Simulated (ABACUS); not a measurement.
Input of an ABACUS 3.10.1 run:

The input INPUT:

```
INPUT_PARAMETERS
suffix              AlP
calculation         scf
basis_type          lcao
pseudo_dir          ./
orbital_dir         ./
symmetry            1
dft_functional      pbe
ecutwfc             100
pseudo_rcut         10
nspin               1
nbands              8
ks_solver           genelpa
smearing_method     fd
smearing_sigma      0.00367493
scf_thr             1e-07
scf_nmax            100
mixing_type         broyden
mixing_beta         0.7
cal_force           1
cal_stress          1
out_mul             1
out_chg             1
out_pot             2
out_elf             1
```

The input STRU:

```
ATOMIC_SPECIES
P 30.9738 P.upf
Al 26.9815 Al.upf

NUMERICAL_ORBITAL
P_confined-atom_7au_2s2p1d.orb
Al_confined-atom_8au_2s2p1d.orb

LATTICE_CONSTANT
1.8897261246

LATTICE_VECTORS
0.0000000000 2.7255000000 2.7255000000
2.7255000000 0.0000000000 2.7255000000
2.7255000000 2.7255000000 0.0000000000

ATOMIC_POSITIONS
Direct

P
0.0
1
0.7500000000 0.7500000000 0.7500000000 1 1 1

Al
0.0
1
0.0000000000 0.0000000000 0.0000000000 1 1 1
```

Contents of KPT:

```
K_POINTS
0
Gamma
8 8 8 0 0 0
```

Potentials or basis: PseudoDojo NC SR 0.4.1 PBE standard, DZP LCAO (the cutoffs set its grid).

Command:

```bash
$ OMP_NUM_THREADS=1 mpirun -np 4 abacus > log
```

(1) Estimate the band gap on the k mesh.

(2) Estimate the pressure.

(3) Estimate the Mulliken charges.

Results:

(1) 1.58 eV, indirect (least direct gap 3.64 eV).

(2) 3.8 GPa.

(3) P +0.18; Al -0.18 e.

Caveat: the atomic orbitals were generated for these runs and aren't a published set; the basis of atomic orbitals isn't converged, which shifts pressures, moduli and gaps.

**Experimental background.**

A printed reference work, data compilation reports, for a bulk crystal of AlP at 4.2 K: band gap 2.505 eV (indirect).

Measured gap of AlP: 2.505 eV (indirect; 4.2 K; a printed reference work, data compilation). This calculation gives 1.58 eV (-0.93 eV). The value is that of PBE in an atomic basis (PseudoDojo NC SR 0.4.1 PBE standard, DZP LCAO (the cutoffs set its grid)), whose error adds to the functional's, on a finite k mesh, which can miss the band edges, without temperature or zero-point motion. Semilocal functionals fall short of measured gaps as a rule.

The PBE single point behind this (2 atoms in its input) took 4.7 s (wall time) on 4 MPI ranks of AMD EPYC 7B13 (Zen 3). The host was shared with other jobs.
